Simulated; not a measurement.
**Al2O3: one atom moved along a line**

Computed with DFT LDA, scalar-relativistic, plane waves, PAW. The runs took a 420 eV cutoff, a Γ-centred 6×6×6 mesh and Gaussian smearing (0.05 eV). No spin polarisation. Energies are free energies at this smearing, counted from the undisturbed cell; pressure is positive in compression.

Zero of the scan (relaxed at this level; this form isn't the usual structure):

```
Al O
1.0
     4.33002   -2.84511    0.03070
     4.33002    2.84511    0.03070
    -2.10523    0.00000    4.58901
Al O
4 6
Direct
  0.07330 0.25662 0.58063
  0.92670 0.74338 0.41937
  0.25662 0.07330 0.08063
  0.74338 0.92670 0.91937
  0.17676 0.39511 0.34936
  0.04240 0.95760 0.25000
  0.60489 0.82324 0.15064
  0.82324 0.60489 0.65064
  0.95760 0.04240 0.75000
  0.39511 0.17676 0.84936
```

Atom 5 (O) is moved by x along the Cartesian unit vector (-0.511, 0.652, 0.560); the cell and all other atoms stay fixed.

```
  x (Å)  ΔE (meV/cell) force along x on the moved atoms (eV/Å) pressure (GPa) gap on the mesh (eV)
-0.2000          495.1                                     4.86            -0.2                  4.64
-0.1500          281.3                                     3.69            -0.4                  4.68
-0.1000          126.4                                     2.50            -0.5                  4.70
-0.0500           32.0                                        ?               ?                  4.71
 0.0000            0.0                                     0.00             0.0                  4.71
 0.0500           33.0                                    -1.33             0.5                  4.70
 0.1000              ?                                        ?             1.2                  4.67
 0.1500          305.8                                    -4.18             2.2                  4.62
 0.1750          419.7                                        ?             2.7                     ?
 0.2000          552.7                                    -5.71             3.4                  4.55
```

**Question.** Give the withheld values.

**Answer.** force along x on the moved atoms (eV/Å) at x (Å) = -0.0500: 1.27; pressure (GPa) at x (Å) = -0.0500: -0.4; ΔE (meV/cell) at x (Å) = 0.1000: 133.8; force along x on the moved atoms (eV/Å) at x (Å) = 0.1000: -2.72; force along x on the moved atoms (eV/Å) at x (Å) = 0.1750: -4.93; gap on the mesh (eV) at x (Å) = 0.1750: 4.59.

Cost: 10 runs of about 4 core-minutes in all, on Oxide Virtual Turin-like Processor (Zen 5) (shared hosts).